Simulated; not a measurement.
A surface is cut from this relaxed crystal of ZrSi₂:

```
CELL_PARAMETERS angstrom
1.83713 -7.28295 0.00000
1.83713 7.28295 0.00000
0.00000 0.00000 3.65677
ATOMIC_POSITIONS crystal
Zr 0.89528 0.10472 0.75000
Zr 0.10472 0.89528 0.25000
Si 0.55396 0.44604 0.75000
Si 0.44604 0.55396 0.25000
Si 0.25023 0.74977 0.75000
Si 0.74977 0.25023 0.25000
```

Miller indices refer to the conventional cell of Cmcm (No. 63), a = 3.674 Å, b = 14.566 Å, c = 3.657 Å, α = 90.00°, β = 90.00°, γ = 90.00°.

These are results of an electronic-structure code, DFT PBEsol, scalar-relativistic, plane waves, PAW, not measurements. Cutoff 420 eV, Gaussian smearing of 0.10 eV, no spin polarisation. A dipole correction acts along the normal.

The work function read from the bulk's Fermi level differs by 0.18 eV, so the slab's middle doesn't match the bulk reference (too thin, or relaxed to another structure or magnetic state).

A relaxed slab with low-index faces, about a nanometre thick, has these properties:

```yaml
Surface_energy_mean_of_both_faces: 2.10 J/m²
Work_function: 4.23 eV (top), 4.97 eV (bottom)
Dipole_of_the_slab_along_+c_per_cell: 0.11 e·Å
```

(1) Which low-index plane was cut, and which atoms end it?

Results:

(1) The (110) plane, with Si in the top plane and Si in the bottom one as cut, before relaxation. The planes from bottom to top: Si, Si, Si, Zr, Zr, Si, Si, Si, Si, Zr, Zr, Si, Si, Si, Si, Zr, Zr, Si, Si, Si, Si, Zr, Zr, Si.

Wall time of the runs, where recorded: PBEsol single point (2 runs, 6 to 24 atoms), 3.5 s to 2.9 min each on 2 to 4 threads; PBEsol cell relaxation (6 atoms), 9 min on one thread; PBEsol relaxation (24 atoms), 16 min on 2 threads. They ran on various Arm Neoverse and Intel Xeon processors. Each time covers all that its run computed. The hosts were shared, and the program was a development build.
